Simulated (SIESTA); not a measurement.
Runs of SIESTA 5.4.2 on LaAs. The structure is cubic, space group Fm-3m (No. 225). The conventional cell has a = 6.151 Å, b = 6.151 Å, c = 6.151 Å, α = 90.00°, β = 90.00°, γ = 90.00°. La (site symmetry m-3m) has 6 As at 3.08 Å as nearest neighbours. Around As (site symmetry m-3m) lie 6 La at 3.08 Å. 

```tsv
task	level	potentials or basis	spin	cell	k mesh	hubbard projector method	broadening (eV)	window from (eV)	window to (eV)	energy points	energy shift	other keys	gap on the mesh (eV)	pressure (GPa)
atomic charges	PW86PBE	PseudoDojo 0.5 standard (PBE files), DZ (energy shift 0.005 Ry)	off	cell strained at random at fixed volume	8 × 8 × 8	-	-	-	-	-	0.005 Ry	-	none	4.8
density of states	vdW-DF-C09	PseudoDojo 0.4 stringent (PBE files, fully relativistic), DZ (energy shift 0.02 Ry)	non-collinear, random start, SOC	atoms moved at random, drawn with an rms of 0.05 Å	6 × 6 × 6	1	0.2 eV	-10 eV	15 eV	301	0.02 Ry	-	none	-
single point	PBEGcGxHEG	SG15 1.2 NC or PseudoDojo by element (PBE files), SZP (energy shift 0.002 Ry)	off	as given	8 × 8 × 8	-	-	-	-	-	0.002 Ry	-	none	(a)
density of states	optB88-vdW	unnamed code (PBE files), SZ (energy shift 0.02 Ry)	off	as given	8 × 8 × 8	1	0.2 eV	-15 eV	10 eV	301	0.02 Ry	pp_xc = lda	none	-6.5
```

Alike in all rows: smearing fermi-dirac 0.05 eV; grid cutoff 800 Ry.

Q: Fill in the values left out.

A: (a) -1.3.

Caveats: the potentials were made for another functional, which shifts forces and pressure; the basis of atomic orbitals isn't converged, which shifts pressures, moduli and gaps; the basis has no polarisation orbitals (some runs); semicore shells carry a single zeta, which can move pressures by several GPa and volumes by a few percent (some runs); with moments that point in different directions the gradient correction is approximate, so stress is left out (some runs); the valence orbitals were made in a potential fitted to the semicore shell under them, which widens gaps by tenths of an eV or more (some runs).

A k mesh can miss the band edges, and rows without SOC leave out spin-orbit coupling on As, La.

A gap of «none» marks a metal or a gap under the smearing width.

The runs don't all hold the same shells in valence.

Timing: 4 timed runs behind this (inputs of 2 atoms) took 23 to 68 s of wall time each, on one thread of Arm Neoverse V2. Among them: PBEGcGxHEG single point, 39 s. Launch command of the longest: `siesta < LaAs.fdf > LaAs.out 2>&1`. The hosts were shared with other jobs, which can slow a run.
